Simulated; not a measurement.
Runs of the program on ZnF2. Symmetry: P4_2/mnm, No. 136, tetragonal system. Conventional cell: a = 4.705 Å, b = 4.705 Å, c = 3.134 Å, α = 90.00°, β = 90.00°, γ = 90.00°. Zn (site symmetry mmm) is surrounded by 6 F at 2.01 to 2.05 Å. Around F (site symmetry m2m) lie 3 Zn at 2.01 to 2.05 Å.

| task | level | cutoff (eV) | basis error allowed | gap on the mesh (eV) | pressure (GPa) | largest force (eV/Å) |
| --- | --- | --- | --- | --- | --- | --- |
| band structure | LDA | 390 | 0.002 eV/atom | 3.35 | (a) | 0.11 |
| band structure | PBE | 390 | 0.002 eV/atom | (b) | 5.8 | 0.02 |
| band structure | PBEsol | 390 | 0.002 eV/atom | 3.43 | 0.1 | 0.07 |
| single point | PBEsol | 422 | 0.001 eV/atom | 3.43 | 0.1 | 0.07 |

Alike in all rows: potentials or basis all-electron LAPW, scalar-relativistic; no spin polarisation; cell as given; k mesh 6 × 6 × 9; smearing fermi-dirac 0.05 eV.

Estimate the missing entries.

(a) -5.8; (b) 3.58.

Caveats: an odd mesh through Γ misses points on the zone boundary, where band edges often lie (some runs).

Not every run made on this cell is shown here.

Wall times with 6 atoms in the input: PBEsol single point, 25 s; LDA band structure, 29 s; PBEsol band structure, 30 s; PBE band structure, 30 s. They ran on 4 threads of Arm Neoverse V1 or Intel Xeon Platinum 8375C (Ice Lake). Each time covers all that its run computed. The hosts were shared, and the program was a development build.
